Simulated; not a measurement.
Where the states of AgI lie

```
CELL_PARAMETERS angstrom
4.58000 0.00000 0.00000
0.00000 4.58000 0.00000
0.00000 0.00000 6.00000
ATOMIC_POSITIONS crystal
Ag 0.00000 0.00000 0.00000
Ag 0.50000 0.50000 0.00000
I 0.50000 0.00000 0.30000
I 0.00000 0.50000 0.70000
```

The cell is COD entry 1509387, as deposited and not checked against the literature; nothing was relaxed.

Spin–orbit coupling is left out, though it moves levels of the heavy atoms by tenths of an eV or more.

Theory: DFT, PBEsol, all-electron LAPW, scalar-relativistic.

Sampling and basis: a Γ-centred 5×5×4 k mesh, Fermi–Dirac smearing of 0.01 eV, basis error target 1 meV/atom, no spin polarisation.

States per eV and cell, averaged over 0.4 eV, from -4.6 to 6.0 eV, with energies (bin centres) from the valence-band top; empty bins are left out. The partial columns, the largest 4 alone, are projections on Löwdin-orthogonalised atomic shells (those that the program's projection atoms carry: the occupied ones and, for some elements, an empty d or f shell; other empty shells have no column), summed over atoms of an element. Weights on diffuse s and p shells depend on that basis and aren't pure angular character.

```json
{"E (eV)": "-4.5", "total": "6.46", "Ag 4d": "2.70", "I 5p": "2.83", "Ag 5s": "0.83", "I 5s": "0.06"}
{"E (eV)": "-4.1", "total": "9.47", "Ag 4d": "5.45", "I 5p": "3.41", "Ag 5s": "0.48", "I 5s": "0.08"}
{"E (eV)": "-3.7", "total": "12.18", "Ag 4d": "8.54", "I 5p": "3.18", "Ag 5s": "0.29", "I 5s": "0.10"}
{"E (eV)": "-3.3", "total": "9.86", "Ag 4d": "8.01", "I 5p": "1.56", "Ag 5s": "0.19", "I 5s": "0.04"}
{"E (eV)": "-2.9", "total": "16.02", "Ag 4d": "14.35", "I 5p": "1.21", "Ag 5s": "0.30", "I 5s": "0.09"}
{"E (eV)": "-2.5", "total": "4.43", "Ag 4d": "3.04", "I 5p": "1.15", "Ag 5s": "0.13", "I 5s": "0.03"}
{"E (eV)": "-2.1", "total": "1.96", "Ag 4d": "0.92", "I 5p": "0.93", "Ag 5s": "0.06", "I 5s": "0.01"}
{"E (eV)": "-1.7", "total": "3.75", "Ag 4d": "1.57", "I 5p": "2.02", "Ag 5s": "0.08", "I 5s": "0.01"}
{"E (eV)": "-1.3", "total": "5.88", "Ag 4d": "2.14", "I 5p": "3.51", "Ag 5s": "0.12", "I 5s": "0.02"}
{"E (eV)": "-0.9", "total": "5.72", "Ag 4d": "1.70", "I 5p": "3.81", "Ag 5s": "0.08", "I 5s": "0.02"}
{"E (eV)": "-0.5", "total": "3.95", "Ag 4d": "1.03", "I 5p": "2.84", "Ag 5s": "0.02", "I 5s": "0.00"}
{"E (eV)": "-0.1", "total": "0.33", "Ag 4d": "0.08", "I 5p": "0.25", "Ag 5s": "0.00", "I 5s": "0.00"}
{"E (eV)": "1.5", "total": "0.02", "Ag 4d": "0.00", "I 5p": "0.01", "Ag 5s": "0.01", "I 5s": "0.00"}
{"E (eV)": "1.9", "total": "0.11", "Ag 4d": "0.00", "I 5p": "0.03", "Ag 5s": "0.06", "I 5s": "0.01"}
{"E (eV)": "2.3", "total": "0.51", "Ag 4d": "0.00", "I 5p": "0.17", "Ag 5s": "0.28", "I 5s": "0.04"}
{"E (eV)": "2.7", "total": "1.84", "Ag 4d": "0.01", "I 5p": "0.56", "Ag 5s": "1.04", "I 5s": "0.10"}
{"E (eV)": "3.1", "total": "2.64", "Ag 4d": "0.03", "I 5p": "0.73", "Ag 5s": "1.44", "I 5s": "0.09"}
{"E (eV)": "3.5", "total": "4.00", "Ag 4d": "0.05", "I 5p": "0.80", "Ag 5s": "2.57", "I 5s": "0.03"}
{"E (eV)": "3.9", "total": "1.20", "Ag 4d": "0.01", "I 5p": "0.19", "Ag 5s": "0.54", "I 5s": "0.00"}
{"E (eV)": "4.3", "total": "1.92", "Ag 4d": "0.02", "I 5p": "0.11", "Ag 5s": "0.13", "I 5s": "0.00"}
{"E (eV)": "4.7", "total": "2.63", "Ag 4d": "0.02", "I 5p": "0.11", "Ag 5s": "0.11", "I 5s": "0.00"}
{"E (eV)": "5.1", "total": "1.18", "Ag 4d": "0.01", "I 5p": "0.05", "Ag 5s": "0.05", "I 5s": "0.00"}
{"E (eV)": "5.5", "total": "3.77", "Ag 4d": "0.02", "I 5p": "0.08", "Ag 5s": "0.05", "I 5s": "0.00"}
{"E (eV)": "5.9", "total": "2.18", "Ag 4d": "0.01", "I 5p": "0.04", "Ag 5s": "0.02", "I 5s": "0.00"}
```

Which of the resolved shells contributes most in the top eV of the valence band?

I 5p, with 71 % of all states there; Ag 4d follows with 27 %.

Where is the centre of the filled Ag 4d states between -13 eV and the top of the filled states?

-3.10 eV from the valence-band top.

Time and hardware: the run behind this (4 atoms in its input) needed 93 s on one thread of Arm Neoverse V1, with a peak memory of 0.43 GiB. The command was `dft run input.yaml --threads 1 --pin off --max-ram 6144MiB --backend cpu --events-out ev --progress --plain --runs-dir out`. The host was shared with other jobs. The program was a development build.
